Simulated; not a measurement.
## Li3Pt, space group I4/mmm: a dry run that shows the plan, step by step

Program: an electronic-structure code, Python API.

At the Python prompt:
```pycon
>>> import warnings
>>> import dft as az
>>> XC = 'pbesol'
>>> K_DENSITY = 3.4
>>> OCCUPATIONS = 'fermi_dirac'
>>> WIDTH_EV = 0.05
>>> warnings.simplefilter('ignore', az.DeckWarning)
>>> lattice = az.Lattice.of(
...     (-1.964275, 1.964275, 3.640298),
...     (1.964275, -1.964275, 3.640298),
...     (1.964275, 1.964275, -3.640298),
... )
>>> sites = [
...     ('Li', (0.75, 0.25, 0.5)),
...     ('Li', (0.25, 0.75, 0.5)),
...     ('Li', (0.5, 0.5, 0.0)),
...     ('Pt', (0.0, 0.0, 0.0)),
... ]
>>> crystal = az.Crystal(lattice=lattice)
>>> for symbol, position in sites:
...     crystal = crystal.atom(symbol, position)
...
>>> job = crystal.calculation()
>>> job = job.functional(XC)
>>> job = job.kpoints(density=K_DENSITY)
>>> job = job.occupations(OCCUPATIONS, width=WIDTH_EV)
>>> session = job.session()
>>> print('features:', ', '.join(session.active_features))
features: AnyPaw, Paw, PbeFamilyXc, FractionalOccupations
>>> print('SCF threshold (eV):', session.dr2_threshold)
SCF threshold (eV): 1e-07
>>> planned = session.plan(dry_run=True)
>>> told = planned.describe()
>>> for name in ('ecut_ev', 'ecutrho_ev', 'n_bands', 'nominal_top_band', 'n_pw_range', 'fft_dense', 'fft_smooth', 'n_sym_ops', 'cell_volume_ang3'):
...     print(f'{name:18s} {told[name]}')
...
ecut_ev            420.0
ecutrho_ev         1680.0
n_bands            18
nominal_top_band   14
n_pw_range         [1081, 1120]
fft_dense          [32, 32, 32]
fft_smooth         [32, 32, 32]
n_sym_ops          16
cell_volume_ang3   56.18255775762055
>>> print('irreducible k-points and weights')
irreducible k-points and weights
>>> for k, weight in zip(told.kpoints_frac, told.kweights):
...     print(f'  {k[0]:8.4f} {k[1]:8.4f} {k[2]:8.4f}  {weight:.5f}')
...
    0.0000   0.0000   0.0000  0.00195
    0.0000   0.0000   0.1250  0.00781
    0.0000   0.0000   0.2500  0.00781
    0.0000   0.0000   0.3750  0.00781
    0.0000   0.0000  -0.5000  0.00391
    0.0000   0.1250   0.0000  0.01562
    0.0000   0.1250   0.1250  0.03125
    0.0000   0.1250   0.2500  0.03125
    0.0000   0.1250   0.3750  0.03125
    0.0000   0.2500   0.0000  0.01562
    0.0000   0.2500   0.1250  0.03125
    0.0000   0.2500   0.2500  0.03125
    0.0000   0.2500   0.3750  0.01562
    0.0000   0.2500  -0.1250  0.01562
    0.0000   0.3750   0.0000  0.01562
    0.0000   0.3750   0.1250  0.03125
    0.0000   0.3750   0.2500  0.03125
    0.0000   0.3750  -0.2500  0.03125
    0.0000  -0.5000   0.0000  0.00781
    0.0000  -0.5000   0.1250  0.03125
    0.0000  -0.5000   0.2500  0.01562
    0.1250   0.1250   0.1250  0.01562
    0.1250   0.1250   0.2500  0.01562
    0.1250   0.1250   0.3750  0.00781
    0.1250   0.1250  -0.1250  0.00391
    0.1250   0.2500   0.1250  0.03125
    0.1250   0.2500   0.2500  0.03125
    0.1250   0.2500  -0.2500  0.01562
    0.1250   0.3750   0.1250  0.01562
    0.1250   0.3750   0.2500  0.01562
    0.1250   0.3750  -0.3750  0.01562
    0.1250   0.3750  -0.2500  0.01562
    0.1250  -0.5000  -0.5000  0.01562
    0.1250  -0.5000  -0.3750  0.03125
    0.1250  -0.3750   0.3750  0.01562
    0.1250  -0.3750  -0.5000  0.03125
    0.1250  -0.3750  -0.3750  0.01562
    0.1250  -0.2500   0.2500  0.01562
    0.1250  -0.2500   0.3750  0.03125
    0.1250  -0.2500  -0.5000  0.03125
    0.1250  -0.1250   0.1250  0.00781
    0.1250  -0.1250   0.2500  0.01562
    0.1250  -0.1250   0.3750  0.01562
    0.1250  -0.1250  -0.5000  0.00781
    0.2500   0.2500   0.2500  0.00391
    0.2500   0.2500  -0.2500  0.00391
    0.2500   0.3750  -0.3750  0.01562
    0.2500  -0.5000  -0.5000  0.01562
    0.2500  -0.5000  -0.3750  0.01562
    0.2500  -0.3750   0.3750  0.01562
    0.2500  -0.3750  -0.5000  0.03125
    0.2500  -0.2500   0.2500  0.00781
    0.2500  -0.2500   0.3750  0.01562
    0.2500  -0.2500  -0.5000  0.00781
    0.3750   0.3750  -0.3750  0.00391
    0.3750  -0.5000  -0.5000  0.01562
    0.3750  -0.3750   0.3750  0.00781
    0.3750  -0.3750  -0.5000  0.00781
   -0.5000  -0.5000  -0.5000  0.00195
```

The structure comes from a database and needn't be a stable phase.

The run behind this (4 atoms in its input) needed 0.8 s of wall time on one thread of Arm Neoverse V1. The host was shared, and the program was a development build.
